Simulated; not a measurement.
Theory: DFT PBE, scalar-relativistic, plane waves, PAW. All cells share a 420 eV cutoff and Γ-centred k meshes spaced at most about 0.3 Å⁻¹ (about 0.25 or finer for metals, 2π included). No spin polarisation.

Temperature and zero-point effects are left out.

Compare these two cells of LiBe, each relaxed at this level.

A.

```cif
data_structure
_symmetry_space_group_name_H-M 'P-6m2'
_symmetry_Int_Tables_number 187
_cell_length_a 2.3941
_cell_length_b 2.3941
_cell_length_c 4.3565
_cell_angle_alpha 90.000
_cell_angle_beta 90.000
_cell_angle_gamma 120.000
_cell_volume 21.63
loop_
_atom_site_label
_atom_site_type_symbol
_atom_site_symmetry_multiplicity
_atom_site_Wyckoff_symbol
_atom_site_fract_x
_atom_site_fract_y
_atom_site_fract_z
_atom_site_occupancy
Li1 Li 1 a 0.00000 0.00000 0.00000 1
Be1 Be 1 f 0.66667 0.33333 0.50000 1
```

B.

```cif
data_structure
_symmetry_space_group_name_H-M 'C2/m'
_symmetry_Int_Tables_number 12
_cell_length_a 7.8458
_cell_length_b 3.8722
_cell_length_c 6.5337
_cell_angle_alpha 90.000
_cell_angle_beta 113.810
_cell_angle_gamma 90.000
_cell_volume 181.60
loop_
_atom_site_label
_atom_site_type_symbol
_atom_site_symmetry_multiplicity
_atom_site_Wyckoff_symbol
_atom_site_fract_x
_atom_site_fract_y
_atom_site_fract_z
_atom_site_occupancy
Li1 Li 2 a 0.00000 0.00000 0.00000 1
Li2 Li 4 i 0.23692 0.50000 0.64530 1
Li3 Li 2 c 0.00000 0.00000 0.50000 1
Be1 Be 4 i 0.75976 0.00000 0.10135 1
Be2 Be 4 i 0.99611 0.50000 0.18360 1
```

Problem. Which would you expect to be lower, and how large is the difference?

Solution. B is lower, by 82 meV/atom. A has Li and Be ordered on hcp sites, space group P-6m2 (No. 187), 10.8 Å³/atom and no gap on its mesh; B has space group C2/m (No. 12), 11.4 Å³/atom and no gap. Counting all near atoms (those within 1.25 times the shortest distance at each site; a plus sign parts nearer from farther groups; a slash parts the counts of unlike sites), A has Li 12, Be 12 and B has Li 12/8+4/13, Be 8/10. The lower one is the more open, so pressure narrows the difference. Even the lower one lies +0.19 eV/atom against the reference forms of the elements (uncorrected), so neither is stable at this level. In A, Li has 6 Li at 2.39 Å and 6 Be at 2.58 Å; Be is surrounded by 6 Be at 2.39 Å and 6 Li at 2.58 Å. In B, around Li on a site of symmetry 2/m lie 6 Be at 2.24–2.28 Å, 2 Li at 2.40 Å and 4 Be at 2.69 Å; Li on a site of symmetry m has 1 Li at 2.40 Å, 3 Be at 2.50–2.54 Å, 3 Li at 2.58–2.60 Å, 4 Be at 2.74–2.91 Å and 2 Li at 2.78 Å; around Be on its first site lie 1 Be at 2.12 Å, 1 Li at 2.24 Å, 3 Be at 2.32–2.34 Å, 3 Li at 2.52–2.54 Å, 2 Be at 2.58 Å, 2 Li at 2.69 Å and 1 Li at 2.91 Å; 2 more sites not described. Both come from invented guesses. The lowest form computed isn't among them: it has space group Pmmn (No. 59), 12.1 Å³/atom, is reached from a Materials Project cell (its symmetry changed) and lies 48 meV/atom below the best shown.

Cells relaxed within their symmetry can be saddle points. Some types were kept out of the candidates beforehand, so the set may lack a known form.
